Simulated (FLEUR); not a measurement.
Cr: equation of state with r2SCAN

Cr:

```
Cr
1.0
    -1.48445    1.48445    1.48445
     1.48445   -1.48445    1.48445
     1.48445    1.48445   -1.48445
Cr
1
Direct
  0.00000 0.00000 0.00000
```

```json
{"Program": "FLEUR MaX-R8.1 (later development tree)", "Task": "equation of state", "Functional": "r2SCAN", "Potentials or basis": "all-electron", "Basis": "FLAPW", "Kmax": "4.45 1/bohr", "k mesh": "12 × 12 × 12", "Occupations": "fermi-dirac, width 0.05 eV", "Spin": "collinear spin, program default start"}
```

```
Equilibrium volume : 11.29 Å³/atom (rough: see the caveat)
Bulk modulus       : 277 GPa (rough)
```

Energy against volume, from the lowest point:
| volume (Å³/atom) | energy (meV/atom) |
| --- | --- |
| 12.299 | 0.00 |
| 12.561 | 35.20 |
| 13.084 | 122.30 |
| 13.608 | 227.35 |
| 13.870 | 285.39 |

Caveat: the minimum lies near or beyond the end of the volumes run; the meta-GGA is that of a development version, with a GGA for the radial functions and cores and without core tails.
